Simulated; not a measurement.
## Two states of LiVO2

```
V O Li
1.0
     1.40360   -0.81037    9.74446
    -1.40360    0.81037    4.87223
     1.40360    2.43111    0.00000
V O Li
2 4 2
Cartesian
  0.0000 1.6207 2.4361
  0.0000 0.0000 7.3083
  0.0000 0.0000 3.5343
  1.4036 0.8104 8.4065
  0.0000 1.6207 6.2101
  0.0000 0.0000 11.0824
  0.0000 0.0000 0.0000
  1.4036 0.8104 4.8722
```

Method: PBE, with U_eff = 2.44 eV on V d (all-electron-ortho-atomic projectors); PAW, plane waves to 420 eV, 4×7×6 Γ-centred mesh, fermi-dirac occupations (width 0.042 eV), atoms fixed.

State A: V1 up, V2 up (collinear spin). State B: V1 down, V2 up (collinear spin).

**Question.** Which state is lower, and how do they differ?

**Answer.** State B is lower by 21.8 meV an atom at zero smearing.

```csv
state,free energy (meV/atom),largest moment in a small sphere (μB),net moment (μB/cell),gap on mesh (eV),pressure (GPa),largest force (eV/Å)
A,21.8,1.47,4.00,1.14,27.8,1.67
B,0.0,1.38,0.00,1.08,26.1,1.84
```

Origin: a database entry at a rescaled volume. Caveats: atoms or cell far from equilibrium; an odd or shifted mesh can miss the band edges, so this level's true gap may be smaller.

Run times: of two timed runs behind this (inputs of 8 atoms), the shorter took 3 min of wall time and the longer 3.6 min, on one thread of Intel Xeon Platinum 8259CL (Skylake/Cascade Lake). The hosts were shared, and the program was a development build.
